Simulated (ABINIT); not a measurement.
Crystal: Ta2C.

```
Ta C
1.0
     3.10590    0.00000    0.00000
    -1.55295    2.68979    0.00000
     0.00000    0.00000    4.94640
Ta C
2 1
Direct
  0.66667 0.33333 0.74799
  0.33333 0.66667 0.25201
  0.00000 0.00000 0.00000
```

| Item | Value |
| --- | --- |
| Program | ABINIT 10.8.3 (patched build) |
| Task | single point |
| Functional | PBE |
| Potentials or basis | JTH PAW PBE v2.0 |
| Cutoff | 517 eV |
| k mesh | 10 × 10 × 6 |
| Occupations | fermi-dirac, width 0.05 eV |
| Spin | no spin polarisation |

On this cell: pressure 3.9 GPa; largest force 0.226 eV/Å; band gap on the k mesh none (metal or under the smearing width).

The same run follows on a disturbed copy (atoms moved at random, drawn with an rms of 0.05 Å):

```
Ta C
1.0
     3.10590    0.00000    0.00000
    -1.55295    2.68979    0.00000
     0.00000    0.00000    4.94640
Ta C
2 1
Direct
  0.67865 0.34142 0.75177
  0.32986 0.66621 0.25917
  0.01100 0.99955 0.00600
```

Problem. What does the disturbed cell give?

Solution. The energy (extrapolated to zero smearing) moves by +3.9 meV/atom; pressure 3.6 GPa; largest force 0.564 eV/Å; band gap on the k mesh none (metal or under the smearing width).

Forces in eV/Å, atoms in the order of the input:
```
Ta   0.070 -0.229  0.050
Ta   0.442  0.000  0.013
C   -0.512  0.229 -0.062
```

Stress tensor (GPa, compression positive):
```
3.92 0.01 1.01
0.01 3.85 0.60
1.01 0.60 2.88
```

Of two timed runs behind this (PBE single point; inputs of 3 atoms), the shorter needed 78 s of wall time and the longer 5.2 min, on one thread of Intel Xeon. Launch command: `abinit run.abi > log 2>&1`. The hosts were shared, so the times are rough.
